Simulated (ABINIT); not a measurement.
# SiC (Moissanite 3C) (F-43m) in ABINIT: further runs, part 2 of 2

ABINIT 10.8.3 (patched build).

## 4. Relaxation of cell and atoms, LDA

File run.abi:

```
pp_dirpath "./"
pseudos "Si.upf, C.upf"

acell 3*1.0
rprim
     0.0000000000     4.1177132256     4.1177132256
     4.1177132256     0.0000000000     4.1177132256
     4.1177132256     4.1177132256     0.0000000000
ntypat 2
znucl 14 6
natom 2
typat 1 2
chkprim 0
chksymtnons 0
tolsym 1.0e-6
xred
            0.0            0.0            0.0
            3/4            3/4            3/4

ecut 37.0
ecutsm 0.5

kptopt 1
ngkpt 8 8 8
nshiftk 1
shiftk 0.0 0.0 0.0

ixc 7

nband 8
occopt 3
tsmear 0.00183747

nstep 80
tolvrs 1.0e-12

iomode 3
prteig 0
prtebands 0
prtwf 0
prtden 0

ionmov 22
optcell 2
ntime 50
tolmxf 2.0e-5
dilatmx 1.08
```

Potentials or basis: PseudoDojo NC SR LDA v0.4.1 standard.

The run is started by

```console
$ abinit run.abi > log 2>&1
```

run.abo:

```text
.Version 10.8.3 of ABINIT
 Symmetries : space group F-4 3 m (#216); Bravais cF (face-center cubic)
================================================================================
 Values of the parameters that define the memory need of the present run
     intxc =       0    ionmov =      22      iscf =       7    lmnmax =       6
     lnmax =       6     mgfft =      36  mpssoang =       3    mqgrid =    3001
     natom =       2  nloc_mem =       1    nspden =       1   nspinor =       1
    nsppol =       1      nsym =      24    n1xccc =    2501    ntypat =       2
    occopt =       3   xclevel =       1
       mpw =        1924          nfft =       46656          nkpt =          29
================================================================================
================================================================================

--------------------------------------------------------------------------------
------------- Echo of variables that govern the present computation ------------
--------------------------------------------------------------------------------
 -outvars: echo values of preprocessed input variables --------
            acell      1.0000000000E+00  1.0000000000E+00  1.0000000000E+00 Bohr
              amu      2.80855000E+01  1.20110000E+01
          chkprim           0
      chksymtnons           0
          dilatmx      1.08000000E+00
             ecut      3.70000000E+01 Hartree
           ecutsm      5.00000000E-01 Hartree
           ionmov          22
              ixc           7
         kptrlatt        8    0    0      0    8    0      0    0    8
          kptrlen      4.65866071E+01
            natom           2
            nband           8
            ngfft          36      36      36
             nkpt          29
            nstep          80
             nsym          24
            ntime          50
           ntypat           2
           occopt           3
          optcell           2
           prtden           0
        prtebands           0
           prteig           0
            prtwf           0
            rprim      0.0000000000E+00  4.1177132256E+00  4.1177132256E+00
                       4.1177132256E+00  0.0000000000E+00  4.1177132256E+00
                       4.1177132256E+00  4.1177132256E+00  0.0000000000E+00
[... 455 lines left out ...]
 rms dE/dt=  0.0000E+00; max dE/dt=  0.0000E+00; dE/dt below (all hartree)
    1       0.000000000000      0.000000000000      0.000000000000
    2       0.000000000000      0.000000000000      0.000000000000

 cartesian coordinates (angstrom) at end:
    1      0.00000000000000     0.00000000000000     0.00000000000000
    2      3.24444112142051     3.24444112142051     3.24444112142051

 cartesian forces (hartree/bohr) at end:
    1     -0.00000000000000    -0.00000000000000    -0.00000000000000
    2     -0.00000000000000    -0.00000000000000    -0.00000000000000
 frms,max,avg= 0.0000000E+00 0.0000000E+00   0.000E+00  0.000E+00  0.000E+00 h/b

 cartesian forces (eV/Angstrom) at end:
    1     -0.00000000000000    -0.00000000000000    -0.00000000000000
    2     -0.00000000000000    -0.00000000000000    -0.00000000000000
 frms,max,avg= 0.0000000E+00 0.0000000E+00   0.000E+00  0.000E+00  0.000E+00 e/A
 length scales=  5.780461371364  5.780461371364  5.780461371364 bohr
              =  3.058888424156  3.058888424156  3.058888424156 angstroms
 Fermi (or HOMO) energy (hartree) =   0.29393   Average Vxc (hartree)=  -0.42478
 Eigenvalues (hartree) for nkpt=  29  k points:
 kpt#   1, nband=  8, wtk=  0.00195, kpt=  0.0000  0.0000  0.0000 (reduced coord)
  -0.29997    0.26964    0.26964    0.26964    0.51028    0.53995    0.53995    0.53995
      occupation numbers for kpt#   1
   2.00000    2.00000    2.00000    2.00000    0.00000    0.00000    0.00000    0.00000
 prteigrs : prtvol=0 or 1, do not print more k-points.

--- !EnergyTerms
iteration_state     : {dtset: 1, itime: 4, icycle: 1, }
comment             : Components of total free energy in Hartree
kinetic             :  5.97158805424394E+00
hartree             :  1.14753735613982E+00
xc                  : -3.79511785342856E+00
Ewald energy        : -1.05432177293381E+01
psp_core            :  6.45566848947260E-01
local_psp           : -4.03728797725166E+00
non_local_psp       :  2.94310844152666E-01
internal            : -1.03166204565347E+01
'-kT*entropy'       : -1.44153946800897E-09
total_energy        : -1.03166204579762E+01
total_energy_eV     : -2.80729544035180E+02
band_energy         :  4.14753784201298E-01
...

 Cartesian components of stress tensor (hartree/bohr^3)
  sigma(1 1)= -7.96597759E-09  sigma(3 2)=  0.00000000E+00
  sigma(2 2)= -7.96597760E-09  sigma(3 1)=  0.00000000E+00
  sigma(3 3)= -7.96597759E-09  sigma(2 1)=  0.00000000E+00

-Cartesian components of stress tensor (GPa)         [Pressure=  2.3437E-04 GPa]
- sigma(1 1)= -2.34367152E-04  sigma(3 2)=  0.00000000E+00
- sigma(2 2)= -2.34367152E-04  sigma(3 1)=  0.00000000E+00
- sigma(3 3)= -2.34367152E-04  sigma(2 1)=  0.00000000E+00

== END DATASET(S) ==============================================================
================================================================================

 -outvars: echo values of variables after computation  --------
            acell      5.7804613714E+00  5.7804613714E+00  5.7804613714E+00 Bohr
           etotal     -1.0316620458E+01
            fcart     -0.0000000000E+00 -0.0000000000E+00 -0.0000000000E+00
                      -0.0000000000E+00 -0.0000000000E+00 -0.0000000000E+00
            rprim      0.0000000000E+00  7.0710678119E-01  7.0710678119E-01
                       7.0710678119E-01  0.0000000000E+00  7.0710678119E-01
                       7.0710678119E-01  7.0710678119E-01  0.0000000000E+00
           strten     -7.9659775937E-09 -7.9659775954E-09 -7.9659775946E-09
                       0.0000000000E+00  0.0000000000E+00  0.0000000000E+00
           xangst      0.0000000000E+00  0.0000000000E+00  0.0000000000E+00
                       3.2444411214E+00  3.2444411214E+00  3.2444411214E+00
             xred      0.0000000000E+00  0.0000000000E+00  0.0000000000E+00
                       7.5000000000E-01  7.5000000000E-01  7.5000000000E-01
 Calculation completed.
```

What came out:

```yaml
Free_energy: -280.7295 eV
Relaxed_volume: 10.12 Å³/atom
Relaxed_cell: a = 3.059 Å, b = 3.059 Å, c = 3.059 Å, α = 60.00°, β = 60.00°, γ = 60.00°
Space_group_after_relaxing_to_0.05_Å: F-43m (No. 216)
Energy_gained_by_relaxing: 3.5 meV/atom
Ionic_steps: 4
Pressure_after_relaxing: 0.0 GPa
Band_gap_on_the_k_mesh: 1.31 eV, indirect (least direct gap 4.55 eV)
```

The path:
```tsv
step	energy change (eV)	largest force (eV/Å)	pressure (GPa)	volume (Å³)
1	0.0000	0.0000	-4.86	20.69
2	-0.0063	0.0000	-1.65	20.39
3	-0.0071	0.0000	0.06	20.23
4	-0.0071	0.0000	0.00	20.24
```

Final structure:
```cif
data_structure
_symmetry_space_group_name_H-M 'P 1'
_symmetry_Int_Tables_number 1
_cell_length_a 3.0589
_cell_length_b 3.0589
_cell_length_c 3.0589
_cell_angle_alpha 60.000
_cell_angle_beta 60.000
_cell_angle_gamma 60.000
_cell_volume 20.24
loop_
_atom_site_label
_atom_site_type_symbol
_atom_site_fract_x
_atom_site_fract_y
_atom_site_fract_z
_atom_site_occupancy
Si1 Si 0.00000 0.00000 0.00000 1
C1 C 0.75000 0.75000 0.75000 1
```

A k mesh can miss the band edges. LDA usually gives volumes a few per cent too small.

## 5. Single point, LDA (cell relaxed)

File run.abi:

```
# Pseudopotentials
pp_dirpath "./"
pseudos "Si.upf, C.upf"

# Structure
acell 3*1.0
rprim
     0.0000000000     4.0874034358     4.0874034358
     4.0874034358     0.0000000000     4.0874034358
     4.0874034358     4.0874034358     0.0000000000
ntypat 2
znucl 14 6
natom 2
typat 1 2
xred
     0.0000000000     0.0000000000     0.0000000000
     0.7500000000     0.7500000000     0.7500000000
chkprim 0
chksymtnons 0
tolsym 1.0e-6

# Plane-wave basis
ecut 37.0

# k points
kptopt 1
ngkpt 8 8 8
nshiftk 1
shiftk 0.0 0.0 0.0

# Exchange and correlation
ixc 7

# Bands and occupations
nband 8
occopt 3
tsmear 0.00183747

# SCF cycle
nstep 100
tolvrs 1.0e-10

# Output
iomode 3
prtwf 0
prtden 0
prteig 0
prtebands 0
```

The run is started by

```console
$ abinit run.abi > log 2>&1
```

Results (log left out):

```
Free energy                                           : -280.7300 eV
Pressure                                              : -0.4 GPa
Band gap on the k mesh                                : 1.31 eV, indirect (least direct gap 4.55 eV)
Valence electrons inside the program's atomic spheres : Si 1.98; C 4.26
```

Levels at points of the mesh, in eV from the valence-band top:
```tsv
k point	band 2	band 3	band 4	band 5	band 6	band 7
(0.00, 0.00, 0.00)	0.00	0.00	0.00	6.55	7.36	7.36
(0.50, 0.00, 0.00)	-8.69	-1.06	-1.06	5.59	7.24	7.24
(0.50, 0.50, 0.00)	-7.90	-3.24	-3.24	1.31	4.28	14.07
```

## 6. Summary

| task | level | potentials or basis | cell | cell freedom (optcell) | optimiser (ionmov) | cutoff smearing ecutsm (Ha) | force stop (Ha/bohr) | gap on the mesh (eV) | pressure (GPa) |
| --- | --- | --- | --- | --- | --- | --- | --- | --- | --- |
| single point | PBEsol | PseudoDojo NC SR PBEsol v0.4.1 standard | as given | - | - | - | - | 1.24 | -0.4 |
| single point | PBE | PseudoDojo NC SR PBE v0.4.1 standard | as given | - | - | - | - | 1.36 | 3.0 |
| relaxation of cell and atoms | LDA | PseudoDojo NC SR LDA v0.4.1 standard | relaxed | 2 | 22 | 0.5 | 2e-05 | 1.31 | 0.0 |
| single point | LDA | PseudoDojo NC SR LDA v0.4.1 standard | cell relaxed | - | - | - | - | 1.31 | -0.4 |

Alike in all rows: no spin polarisation; k mesh 8 × 8 × 8; cutoff (eV) 1007; smearing fermi-dirac 0.05 eV.

Total energies depend on the potentials used, so only differences within one code and one set of settings carry meaning.

## 7. How close it comes

Step 2. Against the measured gap of SiC, 2.4 eV (indirect; quoted in “Insight into the structural, elastic and electronic properties of a new orthorhombic 6O-SiC polytype”, 2020, pmc:7200658), the calculated 1.24 eV is off by -1.16 eV. The value is that of PBEsol on a finite k mesh, which can miss the band edges, without temperature or zero-point motion. Semilocal functionals fall short of measured gaps as a rule.

Step 3. A measured gap of SiC is 2.4 eV (indirect; quoted in “Insight into the structural, elastic and electronic properties of a new orthorhombic 6O-SiC polytype”, 2020, pmc:7200658); the calculated 1.36 eV misses it by -1.04 eV. The value is that of PBE on a finite k mesh, which can miss the band edges, without temperature or zero-point motion. Semilocal functionals fall short of measured gaps as a rule.
